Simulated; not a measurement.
Calculated field gradients at the nuclei for Zn₂PHO₅

The cell is a computed structure from the Materials Project (it need not be an observed phase), its atoms then relaxed with PBE in this cell.

```
Zn H P O
1.0
     8.21356    0.00000    0.00000
     0.00000    8.39598    0.00000
     0.00000    0.00000    6.06249
Zn H P O
8 4 4 20
Direct
  0.00000 0.50000 0.75282
  0.50000 0.00000 0.74718
  0.00000 0.50000 0.24718
  0.50000 0.00000 0.25282
  0.13546 0.86268 0.00000
  0.86454 0.13732 0.00000
  0.63546 0.63732 0.50000
  0.36454 0.36268 0.50000
  0.22304 0.57805 0.00000
  0.77696 0.42195 0.00000
  0.72304 0.92195 0.50000
  0.27696 0.07805 0.50000
  0.24970 0.73869 0.50000
  0.75030 0.26131 0.50000
  0.74970 0.76131 0.00000
  0.25030 0.23869 0.00000
  0.11389 0.62356 0.00000
  0.88611 0.37644 0.00000
  0.61389 0.87644 0.50000
  0.38611 0.12356 0.50000
  0.73382 0.15341 0.70795
  0.26618 0.84659 0.70795
  0.23382 0.34659 0.79205
  0.76618 0.65341 0.79205
  0.11344 0.10856 0.00000
  0.88656 0.89144 0.00000
  0.61344 0.39144 0.50000
  0.38656 0.60856 0.50000
  0.41647 0.14623 0.00000
  0.58353 0.85377 0.00000
  0.91647 0.35377 0.50000
  0.08353 0.64623 0.50000
  0.23382 0.34659 0.20795
  0.76618 0.65341 0.20795
  0.73382 0.15341 0.29205
  0.26618 0.84659 0.29205
```

Sites (sets of like atoms) are named by element and the number of their first atom in this list.

Computed with an electronic-structure code: DFT, r2SCAN, plane waves and PAW, scalar-relativistic, 500 eV cutoff, Γ-centred 3×3×4 k-points, Fermi–Dirac smearing 0.02 eV.

C_Q = eQV_zz/h, which is 24.18 MHz for Q = 1 b and V_zz = 10²¹ V/m²; η = (V_xx − V_yy)/V_zz.

⁶⁷Zn: I = 5/2, Q = 122.0 mb; ²H: I = 1, Q = 2.858 mb; O-17: I = 5/2, Q = -25.58 mb. Q values from Pyykkö, Mol. Phys. 116, 1328 (2018).

Question: Give the quadrupolar parameters of the distinct sites.

Answer: 

```
site    atoms (order as listed)                                         first shell  V_zz (10²¹ V/m²)     η  C_Q (MHz)
 Zn1                 1, 2, 3, 4                                  6 O at 2.05–2.32 Å              7.70  0.02       22.7
 Zn5                 5, 6, 7, 8                                  5 O at 2.02–2.08 Å             -4.76  0.12      -14.0
   H              9, 10, 11, 12                   1 O at 0.97 Å; also 2 O at 2.32 Å              3.98  0.02      0.275
   P             13, 14, 15, 16                                  4 O at 1.56–1.57 Å              1.12  0.16          –
 O17             17, 18, 19, 20                  1 H at 0.97 Å, 3 Zn at 2.02–2.05 Å             10.59  0.20      -6.55
 O21  21, 22, 23, 24, 33, 34, …  1 P at 1.56 Å, 1 Zn at 2.08 Å; also 1 Zn at 2.32 Å             10.36  0.56      -6.41
 O25             25, 26, 27, 28                  1 P at 1.57 Å, 2 Zn at 2.06–2.07 Å              9.61  0.68      -5.94
 O29             29, 30, 31, 32  1 P at 1.57 Å, 2 Zn at 2.08 Å; also 1 Zn at 3.32 Å              9.93  0.50      -6.14
```

At O25 and O29 V_zz points along its shortest bond, to P (within 9°) in each case. At H V_zz points along its bond to O (within 1°). At O17 V_zz points along its shortest bond, to H (within 3°).

P has no stable isotope with a ground-state quadrupole moment in the table, so no C_Q is given.

At this cell the r2SCAN pressure is -6 GPa, so with r2SCAN the cell would shrink if it were relaxed. The entry's cell may itself be off. The largest force is 0.4 eV/Å, so the atoms aren't at the calculated equilibrium and relaxing them would move these values. With these PAW files V_zz is typically within 2 to 3 % of all-electron values, but misses above 10 % occur on Zn.

The run behind this (36 atoms in its input) took 1.7 min on one thread of Intel Xeon 6975P-C (Granite Rapids), with a peak memory of 1.8 GiB. Command: `dft run input.yaml --threads 1 --pin off --max-ram 3072MiB --backend cpu --events-out ev --progress --plain --runs-dir out`. The host was shared, so the time is rough. The program was a development build.
